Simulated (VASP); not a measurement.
Write the native input for VASP 6.6.1 that does the following.

| Quantity | Value |
| --- | --- |
| Task | single point |
| Functional | PBE |
| Potentials or basis | VASP PAW PBE potentials, release 64 (Re, C) |
| Cutoff | 520 eV |
| k mesh | 11 × 11 × 3 |
| Occupations | gaussian, width 0.011 eV |
| Spin | no spin polarisation |
| Further INCAR settings | ALGO = Normal; EDIFF = 1e-06; NBANDS = 27 |

The structure of Re2C lies in POSCAR:

```
Re2C
1.0
    2.8557741595      0.0000000000      0.0000000000
   -1.4278870797      2.4731729696      0.0000000000
    0.0000000000      0.0000000000      9.8628597200
Re C
4 2
Direct
    0.3333333333      0.6666666667      0.8916501900
    0.6666666667      0.3333333333      0.3916501900
    0.6666666667      0.3333333333      0.1083498100
    0.3333333333      0.6666666667      0.6083498100
    0.6666666667      0.3333333333      0.7500000000
    0.3333333333      0.6666666667      0.2500000000
```

The cell is a database's computed one.

These files were run (other wordings do the same):

INCAR

```
PREC = Accurate
ENCUT = 520
EDIFF = 1E-6
ISMEAR = 0
SIGMA = 0.011
LREAL = F
LASPH = T
NELM = 60
ALGO = Normal
ISIF = 2
LWAVE = F
LCHARG = T
GGA = PE
LELF = T
LVHAR = T
NBANDS = 27
```

KPOINTS

```
Automatic mesh
0
Gamma
  11 11 3
```

Potentials or basis: VASP PAW PBE potentials, release 64 (Re, C).

Command:

```bash
$ cat potpaw_PBE.64/Re/POTCAR potpaw_PBE.64/C/POTCAR > POTCAR
$ mpirun -np 1 vasp_std > vasp.out
```

Results of the run:

The pressure is 3.4 GPa, the largest force is 0.122 eV/Å and the band gap on the k mesh is none (metal or under the smearing width).

Wall time 89 s on 1 thread of Intel(R) Xeon(R) Platinum 8259CL CPU @ 2.50GHz (Skylake/Cascade Lake), with other jobs on the host, peak memory 0.22 GiB.
